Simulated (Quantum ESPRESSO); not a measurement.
# ZrO2 (P2_1/c) in Quantum ESPRESSO: band structure with r2SCAN

Aim: the band structure of ZrO2 with r2SCAN.

All numbers are computed with Quantum ESPRESSO 7.5; they aren't measurements. Logs are shortened: lines on timing, memory, paths and dates and some standing lists are left out, and cuts for length are marked.

**The experiment to reproduce.**

“The Role of Oxygen Vacancies in Phase Transition and the Optical Absorption Properties within Nanocrystalline ZrO2”, 2024, pmc:11173411 quotes, for a bulk crystal of ZrO2: band gap 5.83 eV (direct).

The runs below are set against these values where they give the same quantity.

**1. The structure**

It takes space group P2_1/c (No. 14, monoclinic). Conventional cell: a = 5.149 Å, b = 5.202 Å, c = 5.323 Å, α = 90.00°, β = 99.16°, γ = 90.00°. Zr (site symmetry 1) is surrounded by 7 O at 2.05 to 2.27 Å. O (site symmetry 1) is surrounded by 3 Zr at 2.05 to 2.16 Å. O (site symmetry 1) is surrounded by 4 Zr at 2.15 to 2.27 Å.

**2. Band structure, r2SCAN**

File pw.in:

```
&CONTROL
  calculation = 'scf'
  prefix = 'pwscf'
  outdir = './tmp'
  pseudo_dir = './pseudo'
  tprnfor = .true.
  tstress = .true.
  disk_io = 'low'
/
&SYSTEM
  ibrav = 0
  celldm(1) = 8
  nat = 12
  ntyp = 2
  ecutwfc = 88
  nbnd = 62
  input_dft = 'r2scan'
  occupations = 'smearing'
  smearing = 'fd'
  degauss = 0.00367493
  nosym = .true.
/
&ELECTRONS
  conv_thr = 1d-08
  electron_maxstep = 120
  mixing_beta = 0.5
/
ATOMIC_SPECIES
Zr    91.2240 Zr_ONCV_PBE-1.2.upf
O     15.9990 O_ONCV_PBE-1.2.upf
CELL_PARAMETERS alat
  1.2162041122326   0.0000000000000   0.0000000000000
  0.0000000000000   1.2288652772676   0.0000000000000
 -0.2002547035835   0.0000000000000   1.2413513484057
ATOMIC_POSITIONS crystal
Zr     0.2762000000    0.4603000000    0.7090000000
Zr     0.7238000000    0.9603000000    0.7910000000
Zr     0.7238000000    0.5397000000    0.2910000000
Zr     0.2762000000    0.0397000000    0.2090000000
O      0.0694000000    0.1685000000    0.8463000000
O      0.9306000000    0.6685000000    0.6537000000
O      0.9306000000    0.8315000000    0.1537000000
O      0.0694000000    0.3315000000    0.3463000000
O      0.4490000000    0.7441000000    0.9792000000
O      0.5510000000    0.2441000000    0.5208000000
O      0.5510000000    0.2559000000    0.0208000000
O      0.4490000000    0.7559000000    0.4792000000
K_POINTS automatic
4 4 4 0 0 0
```

File bands.in:

```
&CONTROL
  calculation = 'bands'
  prefix = 'pwscf'
  outdir = './tmp'
  pseudo_dir = './pseudo'
  disk_io = 'low'
  verbosity = 'high'
/
&SYSTEM
  ibrav = 0
  celldm(1) = 8
  nat = 12
  ntyp = 2
  ecutwfc = 88
  nbnd = 62
  input_dft = 'r2scan'
  occupations = 'smearing'
  smearing = 'fd'
  degauss = 0.00367493
  nosym = .true.
/
&ELECTRONS
  conv_thr = 1d-08
  electron_maxstep = 120
  mixing_beta = 0.5
  diago_full_acc = .true.
  startingwfc = 'random'
/
ATOMIC_SPECIES
Zr    91.2240 Zr_ONCV_PBE-1.2.upf
O     15.9990 O_ONCV_PBE-1.2.upf
CELL_PARAMETERS alat
  1.2162041122326   0.0000000000000   0.0000000000000
  0.0000000000000   1.2288652772676   0.0000000000000
 -0.2002547035835   0.0000000000000   1.2413513484057
ATOMIC_POSITIONS crystal
Zr     0.2762000000    0.4603000000    0.7090000000
Zr     0.7238000000    0.9603000000    0.7910000000
Zr     0.7238000000    0.5397000000    0.2910000000
Zr     0.2762000000    0.0397000000    0.2090000000
O      0.0694000000    0.1685000000    0.8463000000
O      0.9306000000    0.6685000000    0.6537000000
O      0.9306000000    0.8315000000    0.1537000000
O      0.0694000000    0.3315000000    0.3463000000
O      0.4490000000    0.7441000000    0.9792000000
O      0.5510000000    0.2441000000    0.5208000000
O      0.5510000000    0.2559000000    0.0208000000
O      0.4490000000    0.7559000000    0.4792000000
K_POINTS crystal
60
 0.0000000000  0.0000000000  0.0000000000 1
 0.0000000000  0.0000000000  0.0833333333 1
 0.0000000000  0.0000000000  0.1666666667 1
 0.0000000000  0.0000000000  0.2500000000 1
 0.0000000000  0.0000000000  0.3333333333 1
 0.0000000000  0.0000000000  0.4166666667 1
 0.0000000000  0.0000000000  0.5000000000 1
-0.0867972206  0.0000000000  0.5142916403 1
-0.1735944412  0.0000000000  0.5285832806 1
-0.2603916618  0.0000000000  0.5428749209 1
-0.3471888824  0.0000000000  0.5571665611 1
-0.4339861030  0.0000000000  0.5714582014 1
-0.5000000000  0.0000000000  0.5000000000 1
-0.5000000000  0.0833333333  0.5000000000 1
-0.5000000000  0.1666666667  0.5000000000 1
-0.5000000000  0.2500000000  0.5000000000 1
-0.5000000000  0.3333333333  0.5000000000 1
-0.5000000000  0.4166666667  0.5000000000 1
-0.5000000000  0.5000000000  0.5000000000 1
-0.5660138970  0.5000000000  0.4285417986 1
-0.5528111176  0.5000000000  0.3428334389 1
-0.5396083382  0.5000000000  0.2571250791 1
-0.5264055588  0.5000000000  0.1714167194 1
-0.5132027794  0.5000000000  0.0857083597 1
-0.5000000000  0.5000000000  0.0000000000 1
-0.5000000000  0.4285714286  0.0000000000 1
-0.5000000000  0.3571428571  0.0000000000 1
-0.5000000000  0.2857142857  0.0000000000 1
-0.5000000000  0.2142857143  0.0000000000 1
-0.5000000000  0.1428571429  0.0000000000 1
-0.5000000000  0.0714285714  0.0000000000 1
-0.5000000000  0.0000000000  0.0000000000 1
-0.5110023162  0.0000000000  0.0714236331 1
-0.5220046323  0.0000000000  0.1428472662 1
-0.5330069485  0.0000000000  0.2142708993 1
-0.5440092647  0.0000000000  0.2856945324 1
-0.5550115808  0.0000000000  0.3571181655 1
-0.5660138970  0.0000000000  0.4285417986 1
-0.4339861030  0.5000000000  0.5714582014 1
-0.3616550858  0.5000000000  0.5595485012 1
-0.2893240687  0.5000000000  0.5476388009 1
-0.2169930515  0.5000000000  0.5357291007 1
-0.1446620343  0.5000000000  0.5238194005 1
-0.0723310172  0.5000000000  0.5119097002 1
 0.0000000000  0.5000000000  0.5000000000 1
 0.0000000000  0.5000000000  0.4285714286 1
 0.0000000000  0.5000000000  0.3571428571 1
 0.0000000000  0.5000000000  0.2857142857 1
 0.0000000000  0.5000000000  0.2142857143 1
 0.0000000000  0.5000000000  0.1428571429 1
 0.0000000000  0.5000000000  0.0714285714 1
 0.0000000000  0.5000000000  0.0000000000 1
 0.0000000000  0.0000000000  0.5000000000 1
 0.0000000000  0.0714285714  0.5000000000 1
 0.0000000000  0.1428571429  0.5000000000 1
 0.0000000000  0.2142857143  0.5000000000 1
 0.0000000000  0.2857142857  0.5000000000 1
 0.0000000000  0.3571428571  0.5000000000 1
 0.0000000000  0.4285714286  0.5000000000 1
 0.0000000000  0.5000000000  0.5000000000 1
```

Potentials or basis: SG15 PBE 1.2.

The run is started by

```bash
OMP_NUM_THREADS=1 mpirun -n 2 pw.x -nk 2 -in pw.in > pw.out
OMP_NUM_THREADS=1 mpirun -n 2 pw.x -nk 2 -in bands.in > bands.out
```

pw.out:

```text
This program is part of the open-source Quantum ESPRESSO suite
     for quantum simulation of materials; please cite
         "P. Giannozzi et al., J. Phys.:Condens. Matter 21 395502 (2009);
         "P. Giannozzi et al., J. Phys.:Condens. Matter 29 465901 (2017);
         "P. Giannozzi et al., J. Chem. Phys. 152 154105 (2020);
     in publications or presentations arising from this work. More details at

     IMPORTANT: XC functional enforced from input :
     Exchange-correlation= R2SCAN
                           (   0   0   0   0   0 497 498)
     Any further DFT definition will be discarded
     Please, verify this is what you really want

     K-points division:     npool     =       2
     Subspace diagonalization in iterative solution of the eigenvalue problem:
     a serial algorithm will be used

     G-vector sticks info
     --------------------
     sticks:   dense  smooth     PW     G-vecs:    dense   smooth      PW
     Sum        2681    2681    753               105823   105823   15879

     Using Slab Decomposition

     bravais-lattice index     =            0
     lattice parameter (alat)  =       8.0000  a.u.
     unit-cell volume          =     949.8946 (a.u.)^3
     number of atoms/cell      =           12
     number of atomic types    =            2
     number of electrons       =        96.00
     number of Kohn-Sham states=           62
     kinetic-energy cutoff     =      88.0000  Ry
     charge density cutoff     =     352.0000  Ry
     scf convergence threshold =      1.0E-08
     mixing beta               =       0.5000
     number of iterations used =            8  plain     mixing
     Exchange-correlation= R2SCAN
                           (   0   0   0   0   0 497 498)

     celldm(1)=   8.000000  celldm(2)=   0.000000  celldm(3)=   0.000000
     celldm(4)=   0.000000  celldm(5)=   0.000000  celldm(6)=   0.000000

     crystal axes: (cart. coord. in units of alat)
               a(1) = (   1.216204   0.000000   0.000000 )
               a(2) = (   0.000000   1.228865   0.000000 )
               a(3) = (  -0.200255   0.000000   1.241351 )

     reciprocal axes: (cart. coord. in units 2 pi/alat)
               b(1) = (  0.822230 -0.000000  0.132642 )
               b(2) = (  0.000000  0.813759 -0.000000 )
               b(3) = (  0.000000  0.000000  0.805574 )

     PseudoPot. # 1 for Zr read from file:
     Zr_ONCV_PBE-1.2.upf
     Pseudo is Norm-conserving, Zval = 12.0
     Generated using ONCVPSP code by D. R. Hamann
     Using radial grid of  602 points,  6 beta functions with:
                l(1) =   0
                l(2) =   0
                l(3) =   1
                l(4) =   1
                l(5) =   2
                l(6) =   2

     PseudoPot. # 2 for O  read from file:
     O_ONCV_PBE-1.2.upf
     Pseudo is Norm-conserving, Zval =  6.0
[... 177 lines left out ...]
     8.5328   8.9793   9.0709   9.3792   9.6010   9.6876   9.9791  10.2117
    14.7809  15.1749  15.4060  15.7060  15.7925  16.1782  16.3047  16.6183
    16.6434  17.2029  17.2389  17.3462  17.6179  17.7944
[... 278 lines left out ...]
   -39.1220 -39.1039 -39.0899 -39.0735 -16.7807 -16.6239 -16.5305 -16.5276
   -16.5264 -16.3872 -16.2485 -16.2399 -16.1660 -16.1353 -16.1117 -16.0834
    -7.9986  -7.5352  -7.4444  -7.2451  -7.0566  -6.7659  -6.6723  -6.6249
     5.1004   5.5926   5.6882   5.8583   5.9708   6.0928   6.6655   6.8629
     7.0545   7.2938   7.6226   7.6364   8.0341   8.4103   8.5587   8.5724
     8.7249   8.9090   8.9299   9.3008   9.4637   9.6475   9.7826  10.1410
    14.4169  15.3073  15.3601  15.5286  15.9618  15.9731  16.2218  16.4728
    17.1570  17.2439  17.3077  17.3919  17.9389  18.0963

          k =-0.4111 0.0000 0.1351 ( 13234 PWs)   bands (ev):

   -39.1189 -39.0978 -39.0963 -39.0762 -16.7516 -16.6233 -16.5770 -16.5702
   -16.4747 -16.4182 -16.3107 -16.2212 -16.1411 -16.1231 -16.1056 -16.0494
    -7.8879  -7.5264  -7.4227  -7.2627  -7.0042  -6.8029  -6.7907  -6.6609
     5.4475   5.6067   5.8136   5.8381   5.9740   6.1490   6.5544   6.9498
     7.0214   7.3572   7.4954   7.8599   7.9173   8.2978   8.4933   8.6223
     8.7042   8.8539   9.0150   9.0971   9.3567   9.3810   9.6284  10.1165
    14.4603  14.9872  15.4462  15.6196  15.9080  16.0775  16.2636  16.3062
    16.9854  17.2456  17.4585  17.5122  18.0589  18.3274
[... 14 lines left out ...]
   -39.1174 -39.1045 -39.0893 -39.0778 -16.7653 -16.6577 -16.5837 -16.5707
   -16.4940 -16.3931 -16.2301 -16.1984 -16.1570 -16.1296 -16.1022 -16.0777
    -7.9453  -7.4844  -7.4377  -7.3408  -7.0376  -6.8457  -6.6700  -6.6091
     5.3929   5.6857   5.7487   5.9328   6.0754   6.4060   6.6224   6.9991
     7.0464   7.2464   7.5670   7.7442   8.0151   8.0687   8.2385   8.3675
     8.6920   9.0416   9.0538   9.0969   9.3412   9.5325   9.5996   9.8687
    14.6953  14.9430  15.4467  15.6636  16.0499  16.0630  16.3115  16.4137
    16.5720  16.9581  17.6721  17.8666  18.1098  18.2597

          k =-0.4111 0.2034 0.1351 ( 13239 PWs)   bands (ev):

   -39.1151 -39.1010 -39.0931 -39.0799 -16.7850 -16.7206 -16.6763 -16.5924
   -16.4298 -16.3322 -16.2212 -16.1783 -16.1478 -16.1134 -16.0871 -16.0590
    -7.9365  -7.5527  -7.5140  -7.4647  -6.8778  -6.8201  -6.6454  -6.5699
     5.6251   5.6960   5.8351   5.9919   6.1108   6.3937   6.7061   6.7926
     6.9288   7.2290   7.6753   7.7666   8.1128   8.1722   8.3002   8.4993
     8.6135   8.8061   8.8716   9.0030   9.1739   9.4117   9.5698   9.8721
    14.6136  15.0949  15.1610  15.7338  15.9235  15.9961  16.2264  16.3921
    16.7529  17.0018  17.2544  17.7740  18.0826  18.2838
[... 14 lines left out ...]
   -39.1151 -39.1010 -39.0932 -39.0799 -16.7850 -16.7206 -16.6763 -16.5924
   -16.4298 -16.3322 -16.2212 -16.1783 -16.1478 -16.1134 -16.0871 -16.0590
    -7.9365  -7.5528  -7.5140  -7.4647  -6.8778  -6.8201  -6.6455  -6.5699
     5.6251   5.6960   5.8351   5.9919   6.1108   6.3937   6.7061   6.7926
     6.9288   7.2290   7.6753   7.7666   8.1128   8.1722   8.3002   8.4993
     8.6135   8.8061   8.8716   9.0030   9.1739   9.4117   9.5698   9.8721
    14.6136  15.0949  15.1610  15.7338  15.9235  15.9961  16.2264  16.3921
    16.7529  17.0018  17.2544  17.7740  18.0826  18.2838

          k =-0.4111-0.4069-0.0663 ( 13220 PWs)   bands (ev):

   -39.1088 -39.1088 -39.0858 -39.0858 -16.7266 -16.7266 -16.6028 -16.6028
   -16.4334 -16.4334 -16.2236 -16.2236 -16.1163 -16.1163 -16.0762 -16.0762
    -7.7417  -7.7417  -7.3561  -7.3561  -6.9463  -6.9463  -6.6551  -6.6551
     5.8135   5.8135   6.0987   6.0987   6.2362   6.2362   6.6068   6.6069
     7.2568   7.2569   7.5471   7.5471   8.1476   8.1476   8.3622   8.3622
     8.6544   8.6544   8.8221   8.8221   9.2474   9.2474   9.6315   9.6315
    15.0311  15.0311  15.3959  15.3959  16.1875  16.1875  16.3391  16.3391
    16.5779  16.5779  17.9324  17.9324  18.0088  18.0088

          k =-0.4111-0.4069 0.1351 ( 13220 PWs)   bands (ev):

   -39.1071 -39.1071 -39.0874 -39.0874 -16.7923 -16.7923 -16.6995 -16.6995
   -16.3105 -16.3105 -16.1800 -16.1800 -16.1123 -16.1123 -16.0656 -16.0656
    -7.8375  -7.8374  -7.5558  -7.5558  -6.7403  -6.7403  -6.5686  -6.5686
     5.9201   5.9201   6.0786   6.0786   6.1989   6.1989   6.6370   6.6370
     7.4199   7.4199   7.6249   7.6249   7.7709   7.7709   8.4124   8.4124
     8.7311   8.7312   8.9309   8.9309   9.1571   9.1571   9.4978   9.4978
    14.9381  14.9381  15.4012  15.4012  15.9736  15.9736  16.2637  16.2637
    16.6749  16.6749  17.5005  17.5005  18.1185  18.1185

          k =-0.4111-0.4069-0.4691 ( 13212 PWs)   bands (ev):

   -39.1052 -39.1052 -39.0893 -39.0893 -16.8284 -16.8284 -16.7783 -16.7783
   -16.2179 -16.2179 -16.1396 -16.1396 -16.1272 -16.1272 -16.0501 -16.0501
    -7.9199  -7.9198  -7.6870  -7.6869  -6.6038  -6.6037  -6.4945  -6.4945
     5.8612   5.8612   6.1479   6.1479   6.3284   6.3284   6.6889   6.6890
     7.4420   7.4420   7.5386   7.5386   7.9469   7.9469   8.0414   8.0414
     8.6852   8.6852   8.9934   8.9934   9.1843   9.1843   9.5000   9.5000
    14.8401  14.8401  15.3985  15.3985  15.8068  15.8068  16.1142  16.1142
    16.9647  16.9647  17.0175  17.0175  18.1757  18.1757

     the Fermi energy is    11.7355 ev

!    total energy              =    -637.28973454 Ry
     estimated scf accuracy    <          1.6E-09 Ry
     smearing contrib. (-TS)   =      -0.00000000 Ry
     internal energy E=F+TS    =    -637.28973454 Ry

     The total energy is F=E-TS. E is the sum of the following terms:
     one-electron contribution =    -140.24027800 Ry
     hartree contribution      =     124.82865343 Ry
     xc contribution           =    -104.80116078 Ry
     ewald contribution        =    -517.07694918 Ry

     convergence has been achieved in  12 iterations

     Forces acting on atoms (cartesian axes, Ry/au):

     atom    1 type  1   force =    -0.00257354   -0.00319303    0.00152691
     atom    2 type  1   force =     0.00257444   -0.00319214   -0.00152496
     atom    3 type  1   force =     0.00257413    0.00319357   -0.00152662
     atom    4 type  1   force =    -0.00257450    0.00319221    0.00152522
     atom    5 type  2   force =     0.00057747    0.00161627   -0.00117216
     atom    6 type  2   force =    -0.00057575    0.00161737    0.00117409
     atom    7 type  2   force =    -0.00057846   -0.00161683    0.00117098
     atom    8 type  2   force =     0.00057687   -0.00161702   -0.00117272
     atom    9 type  2   force =     0.00190864   -0.00646725   -0.00117094
     atom   10 type  2   force =    -0.00190914   -0.00646766    0.00117093
     atom   11 type  2   force =    -0.00190783    0.00646638    0.00116924
     atom   12 type  2   force =     0.00190767    0.00646812   -0.00116997

     Total force =     0.016770     Total SCF correction =     0.000032

     Computing stress (Cartesian axis) and pressure

          total   stress  (Ry/bohr**3)                   (kbar)     P=        9.36
   0.00004764   0.00000001  -0.00002664            7.01        0.00       -3.92
   0.00000001   0.00008904  -0.00000001            0.00       13.10       -0.00
  -0.00002664  -0.00000001   0.00005429           -3.92       -0.00        7.99

=------------------------------------------------------------------------------=
   JOB DONE.
=------------------------------------------------------------------------------=
```

Run time: 31 min. Hardware: 2 MPI ranks of Arm Neoverse V2, shared host; peak memory 1 GiB.

Results:

```yaml
Free_energy: -8670.7686 eV
Pressure: 0.9 GPa
Largest_force: 0.176 eV/Å
Band_gap_on_the_k_mesh: 4.21 eV, indirect (least direct gap 4.28 eV)
Band_gap_along_the_path: 4.21 eV, indirect (least direct gap 4.25 eV)
```

Forces in eV/Å, atoms in the order of the input:
```
Zr  -0.066 -0.082  0.039
Zr   0.066 -0.082 -0.039
Zr   0.066  0.082 -0.039
Zr  -0.066  0.082  0.039
O    0.015  0.042 -0.030
O   -0.015  0.042  0.030
O   -0.015 -0.042  0.030
O    0.015 -0.042 -0.030
O    0.049 -0.166 -0.030
O   -0.049 -0.166  0.030
O   -0.049  0.166  0.030
O    0.049  0.166 -0.030
```

Levels at the corners of the path, in eV from the valence-band top:
| point | band 46 | band 47 | band 48 | band 49 | band 50 | band 51 |
| --- | --- | --- | --- | --- | --- | --- |
| Γ | -0.52 | -0.23 | 0.00 | 4.57 | 4.96 | 5.19 |
| Y | -0.79 | -0.47 | -0.47 | 4.78 | 4.78 | 5.12 |
| H | -0.74 | -0.64 | -0.34 | 4.32 | 4.49 | 5.40 |
| C | -0.96 | -0.49 | -0.49 | 4.39 | 4.39 | 5.46 |
| E | -1.03 | -0.71 | -0.71 | 4.63 | 4.63 | 5.19 |
| M1 | -1.02 | -0.69 | -0.69 | 4.64 | 4.64 | 5.21 |
| A | -0.96 | -0.58 | -0.58 | 4.82 | 4.82 | 5.18 |
| X | -0.56 | -0.43 | -0.07 | 4.21 | 5.10 | 5.15 |
| H1 | -0.74 | -0.64 | -0.34 | 4.32 | 4.49 | 5.40 |
| M | -1.02 | -0.69 | -0.69 | 4.64 | 4.64 | 5.21 |
| D | -0.91 | -0.67 | -0.67 | 4.91 | 4.91 | 5.07 |
| Z | -0.83 | -0.45 | -0.45 | 5.06 | 5.06 | 5.47 |
| Y | -0.79 | -0.47 | -0.47 | 4.78 | 4.78 | 5.12 |
| D | -0.91 | -0.67 | -0.67 | 4.91 | 4.91 | 5.07 |

Caveat: the potentials were made for another functional, which shifts forces and pressure; some levels on the path didn't converge.

**3. Against experiment**

Step 2. Against the measured gap of ZrO2, 5.83 eV (direct; quoted in “The Role of Oxygen Vacancies in Phase Transition and the Optical Absorption Properties within Nanocrystalline ZrO2”, 2024, pmc:11173411), the calculated 4.21 eV is off by -1.62 eV. Spin-orbit coupling on Zr is left out. The value is that of r2SCAN, without temperature or zero-point motion.
